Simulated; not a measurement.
**VOF3 — O-17 NMR of the central transition**

Cell: a computed structure from the Materials Project (it need not be an observed phase).

```cif
data_VOF3
_symmetry_space_group_name_H-M 'P4_1'
_symmetry_Int_Tables_number 76
_cell_length_a 5.8308
_cell_length_b 5.8308
_cell_length_c 8.1759
_cell_angle_alpha 90.000
_cell_angle_beta 90.000
_cell_angle_gamma 90.000
loop_
_atom_site_label
_atom_site_type_symbol
_atom_site_symmetry_multiplicity
_atom_site_Wyckoff_symbol
_atom_site_fract_x
_atom_site_fract_y
_atom_site_fract_z
V V 4 a 0.0011 0.2740 0.0204
O O 4 a 0.0222 0.7692 0.7238
F9 F 4 a 0.0157 0.2194 0.7690
F10 F 4 a 0.2244 0.5342 0.4801
F11 F 4 a 0.2255 0.4729 0.0090
```

One atom of each set is listed.

Computed with an electronic-structure code: DFT, PBEsol, plane waves and PAW, scalar-relativistic, 420 eV cutoff, Γ-centred 4×4×3 k-points, Fermi–Dirac smearing 0.02 eV.

O-17 has I = 5/2 and Q = -25.58 mb (Pyykkö 2018); at 7.05 T its Larmor frequency is ν₀ = 40.7 MHz. Only the quadrupole interaction is simulated: positions count from each site's isotropic chemical shift, and J coupling is left out, as are shift anisotropy and dipolar coupling, which fast spinning averages.

Task: Simulate the second-order pattern (fast magic-angle spinning, Gaussian broadening 0.01 kHz) of site O (2 V at 1.69–2.02 Å, angle 110°).

Result: The calculation gives C_Q = 0.886 MHz and η = 0.82, so ν_Q = 0.133 MHz and the centre of gravity lies at -3.48 ppm (-0.142 kHz).

offset (kHz), height and a bar:
```
  -0.3388          0 
  -0.3273          1 
  -0.3158          7 ##
  -0.3043          9 ###
  -0.2927         16 #####
  -0.2812         19 ######
  -0.2697         20 ######
  -0.2582         21 ######
  -0.2467         22 #######
  -0.2351         24 #######
  -0.2236         25 ########
  -0.2121         27 ########
  -0.2006         30 #########
  -0.1891         34 ##########
  -0.1775         63 ###################
  -0.1660        100 ##############################
  -0.1545         87 ##########################
  -0.1430         88 ###########################
  -0.1315         83 #########################
  -0.1199         63 ###################
  -0.1084         53 ################
  -0.0969         47 ##############
  -0.0854         43 #############
  -0.0739         40 ############
  -0.0623         37 ###########
  -0.0508         35 ##########
  -0.0393         33 ##########
  -0.0278         31 #########
  -0.0162         29 #########
  -0.0047         21 ######
   0.0068          2 #
   0.0183          0
```

At this cell the PBEsol pressure is -7 GPa, so with PBEsol the cell would shrink if it were relaxed. The largest force is 1.3 eV/Å, so the atoms aren't at the calculated equilibrium and relaxing them would move these values.

The run behind this (20 atoms in its input) took 62 s (wall time) on one thread of Arm Neoverse V1. Command: `dft run input.yaml --threads 1 --pin off --max-ram 2560MiB --backend cpu --events-out ev --progress --plain --runs-dir out`. The host was shared, so the time is rough. The program was a development build.
